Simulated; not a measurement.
## PbO (Litharge): the effect of functional

PbO (Litharge):

```
CELL_PARAMETERS angstrom
4.04251 0.00000 0.00000
0.00000 4.04251 0.00000
0.00000 0.00000 5.07593
ATOMIC_POSITIONS crystal
Pb 0.50000 0.00000 0.76000
Pb 0.00000 0.50000 0.24000
O 0.50000 0.50000 0.00000
O 0.00000 0.00000 0.00000
```

The cell isn't the ideal one: volume scaled by 1.04.

Alike in all runs:

- Program: an electronic-structure code
- Task: single point
- Potentials or basis: all-electron LAPW, scalar-relativistic
- Basis error allowed: 0.002 eV/atom
- k mesh: 7 × 7 × 6
- Occupations: fermi-dirac, width 0.05 eV
- Spin: no spin polarisation

**Question.** One run gave: gap on the mesh 1.41 eV; pressure -3.8 GPa; largest force 0.80 eV/Å. Which functional did it use?
A. r2SCAN
B. LDA
C. PBEsol

**Answer.** C.

```tsv
functional	cutoff	gap on the mesh (eV)	pressure (GPa)	largest force (eV/Å)
LDA	285 eV (chosen from the basis error)	1.43	-6.3	1.06
PBEsol	285 eV (chosen from the basis error)	1.41	-3.8	0.80
r2SCAN	286 eV (chosen from the basis error)	1.77	-3.4	0.88
```

Caveats: spin-orbit coupling is left out, which as a rule narrows the gap of such compounds by several tenths of an eV; an odd mesh through Γ misses points on the zone boundary, where band edges often lie; forces of over 1 eV/Å show positions far from the minimum, so gaps and moduli don't describe the material at rest (some runs).

Wall-clock times with 4 atoms in the input: LDA single point, 52 s; PBEsol single point, 54 s; r2SCAN single point, 59 s. They ran on 2 threads of AMD EPYC 7R43 (Zen 3). Launch command: `dft run input.yaml --threads 2 --pin off --max-ram 6144MiB --backend cpu --events-out ev --progress --plain --runs-dir out`. This isn't a like-for-like benchmark. The hosts were shared with other jobs. The program was a development build.
